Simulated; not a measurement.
**Sensitivity of the gradients in Ca2Ga2SiH2O8 to the input**

This input was run with an electronic-structure code:

```yaml
crystal:
  lattice:
    - [-4.522079, 4.522079, 4.510176]
    - [4.522079, -4.522079, 4.510176]
    - [4.522079, 4.522079, -4.510176]
  atoms:
    - { symbol: Ca, position: [0.999333, 0.72105, 0.004787] }
    - { symbol: Ca, position: [0.27895, 0.283737, 0.278283] }
    - { symbol: Ca, position: [0.716263, 0.994546, 0.995213] }
    - { symbol: Ca, position: [0.005454, 0.000667, 0.721717] }
    - { symbol: Ga, position: [0.502659, 0.756013, 0.257413] }
    - { symbol: Ga, position: [0.243987, 0.5014, 0.746646] }
    - { symbol: Ga, position: [0.754754, 0.497341, 0.253354] }
    - { symbol: Ga, position: [0.4986, 0.245246, 0.742587] }
    - { symbol: Si, position: [0.25, 0.75, 0.5] }
    - { symbol: Si, position: [0.75, 0.25, 0.5] }
    - { symbol: H, position: [0.349593, 0.985226, 0.012099] }
    - { symbol: H, position: [0.973127, 0.337494, 0.987901] }
    - { symbol: H, position: [0.662506, 0.650407, 0.635633] }
    - { symbol: H, position: [0.014774, 0.026873, 0.364367] }
    - { symbol: O, position: [0.441063, 0.740141, 0.001857] }
    - { symbol: O, position: [0.021825, 0.731689, 0.459306] }
    - { symbol: O, position: [0.000279, 0.227235, 0.995876] }
    - { symbol: O, position: [0.268311, 0.727617, 0.290136] }
    - { symbol: O, position: [0.437481, 0.978175, 0.709864] }
    - { symbol: O, position: [0.231359, 0.004403, 0.004124] }
    - { symbol: O, position: [0.995597, 0.999721, 0.226956] }
    - { symbol: O, position: [0.272383, 0.562519, 0.540694] }
    - { symbol: O, position: [0.560794, 0.558937, 0.299078] }
    - { symbol: O, position: [0.738284, 0.439206, 0.998143] }
    - { symbol: O, position: [0.259859, 0.261716, 0.700922] }
    - { symbol: O, position: [0.729568, 0.265168, 0.288942] }
    - { symbol: O, position: [0.772765, 0.768641, 0.773044] }
    - { symbol: O, position: [0.559374, 0.270432, 0.5356] }
    - { symbol: O, position: [0.734832, 0.023774, 0.4644] }
    - { symbol: O, position: [0.976226, 0.440626, 0.711058] }
kpoints:
  mp_grid: { grid: [4, 4, 4] }
scf:
  occupations: { method: fermi_dirac, width: 0.02 }
hamiltonian:
  xc: pbesol
  pseudopotentials: { kind: paw }
output:
  forces: true
  stress: true
  populations: true
  efg:
    quadrupole_moments_barn: { Ca: -0.0408, Ga: 0.107, H: 0.00285783, O: -0.02558 }
    contact_densities: true
```

It converged. Of its output the block on the nuclei alone is shown, without the SCF iterations, energies, forces and stress (one atom of each set):

```
--- PAW observables at the nuclei: V_zz in 10²¹ V/m², potentials from the cell's mean, atoms counted from 1 ---
  atom   1  Ca V_zz =    -1.656231   η = 0.5860   by run symmetry: allowed   C_q = +1.6339 MHz
            electrostatic potential = -2214.254485 V   contact ρ = 41138.010877 e/Å³
  atom   5  Ga V_zz =    -3.626881   η = 0.7534   by run symmetry: allowed   C_q = -9.3836 MHz
            electrostatic potential = -4128.942590 V   contact ρ = 187018.537089 e/Å³
  atom   9  Si V_zz =    -0.219307   η = 0.0000   by run symmetry: allowed
            electrostatic potential = -1356.732320 V   contact ρ = 12753.526279 e/Å³
  atom  10  Si V_zz =    -0.177493   η = 0.0000   by run symmetry: allowed
            electrostatic potential = -1356.698009 V   contact ρ = 12753.522976 e/Å³
  atom  11  H  V_zz =    +4.357829   η = 0.0052   by run symmetry: allowed   C_q = +0.3011 MHz
            electrostatic potential = -39.381897 V   contact ρ = 2.968492 e/Å³
  atom  15  O  V_zz =    +8.051895   η = 0.7971   by run symmetry: allowed   C_q = -4.9803 MHz
            electrostatic potential = -620.465447 V   contact ρ = 2142.894044 e/Å³
  atom  16  O  V_zz =    +7.405106   η = 0.7305   by run symmetry: allowed   C_q = -4.5802 MHz
            electrostatic potential = -620.288311 V   contact ρ = 2141.920461 e/Å³
  atom  17  O  V_zz =   +11.600255   η = 0.0350   by run symmetry: allowed   C_q = -7.1750 MHz
            electrostatic potential = -621.443808 V   contact ρ = 2141.756442 e/Å³
  atom  26  O  V_zz =    +7.449202   η = 0.7467   by run symmetry: allowed   C_q = -4.6075 MHz
            electrostatic potential = -620.272221 V   contact ρ = 2141.947094 e/Å³
```

(1) Can these gradients be trusted, and how do they compare with a run on standard settings?

Results:

(1) Yes, as results of these settings. Against the standard input the change is `hamiltonian.xc`: pbe → pbesol. A site carries the number of its first atom; V_zz in 10²¹ V/m².

| site | atom | V_zz standard | η standard | V_zz here | η here |
| --- | --- | --- | --- | --- | --- |
| Ca | 1 | -1.72 | 0.58 | -1.66 | 0.59 |
| Ga | 5 | -3.66 | 0.76 | -3.63 | 0.75 |
| Si9 | 9 | -0.22 | 0.00 | -0.22 | 0.00 |
| Si10 | 10 | -0.18 | 0.00 | -0.18 | 0.00 |
| H | 11 | 4.32 | 0.01 | 4.36 | 0.01 |
| O15 | 15 | 8.13 | 0.80 | 8.05 | 0.80 |
| O16 | 16 | 7.53 | 0.73 | 7.41 | 0.73 |
| O17 | 17 | 12.13 | 0.03 | 11.60 | 0.03 |
| O26 | 26 | 7.58 | 0.75 | 7.45 | 0.75 |

The largest change of V_zz is on O17, from 12.13 to 11.60. In per cent, |V_zz| changes by -4 on Ca, -1 on Ga, +1 on H, -4 to -1 on O (all sites that start above 0.5). Its pressure is -4 GPa, against 0 GPa in the reference run. SCF iterations: 8 and 9.

Timing: of two timed runs behind this (inputs of 30 atoms), the shorter took 1.8 min of wall time and the longer 1.9 min, on one thread of Arm Neoverse V2. Launch command: `dft run input.yaml --threads 1 --pin off --max-ram 3072MiB --backend cpu --events-out ev --progress --plain --runs-dir out`. The hosts were shared with other jobs. The program was a development build.
